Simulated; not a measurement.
## Structures of CsGeBr3: which is lowest?

Plane-wave DFT with scalar-relativistic PAW potentials, cutoff 420 eV, Γ-centred meshes chosen by cell and gap, Gaussian smearing with energies taken to zero width. Every cell was relaxed (cell and atoms) in a run of its own, within the symmetry of its start. Functional: PBE.

Relaxed structures (starts from databases or built by putting these elements on another compound's sites):
A. R3m, 5 atoms in the computed cell, a = 8.033 Å, c = 10.286 Å; sites (symmetry × multiplicity) Cs 3m × 3, Ge 3m × 3, Br .m × 9; start: database
B. P6_3/mmc, 10 atoms in the computed cell, a = 7.921 Å, c = 6.936 Å; sites (symmetry × multiplicity) Cs -6m2 × 2, Ge -3m. × 2, Br mm2 × 6; start: built
C. R-3c, 10 atoms in the computed cell, a = 8.667 Å, c = 25.227 Å; sites (symmetry × multiplicity) Cs -3. × 6, Ge 32 × 6, Br .2 × 18; start: built
D. Pm-3m, 5 atoms in the computed cell, a = 5.608 Å; sites (symmetry × multiplicity) Cs m-3m × 1, Ge m-3m × 1, Br 4/mm.m × 3; start: database

Rank them by energy. Could pressure change the order?

```csv
structure,group,E − E(lowest) (meV/atom),V (Å³/atom),gap on mesh (eV)
A,R3m,0.0,38.32,1.43
D,Pm-3m,17.6,35.27,0.75
B,P6_3/mmc,19.8,37.69,2.54
C,R-3c,204,54.70,1.62
```

A is lowest, 18 meV/atom under D. D is denser by 3.05 Å³/atom, so pressure favours it: ΔE/ΔV, with ΔE in eV and 1 eV/Å³ = 160.2 GPa, gives about 0.9 GPa for equal enthalpy if both cells were rigid, a rough figure since the two compress differently. Other structures may lie lower than all of these, and vibrations aren't counted.

Spin-orbit coupling is left out, which matters for the bands of heavy elements.

Run times: 4 timed runs behind this (PBE cell relaxation; inputs of 5 to 10 atoms) took 8.7 s to 8.3 min of wall time each, on 1 to 4 threads of various AMD EPYC, Arm Neoverse and Intel Xeon processors. Launch command of the longest: `dft run input.yaml --threads 1 --pin off --max-ram 2560MiB --backend cpu --events-out ev --progress --plain --runs-dir out`. The hosts were shared, so the times are rough. The program was a development build.
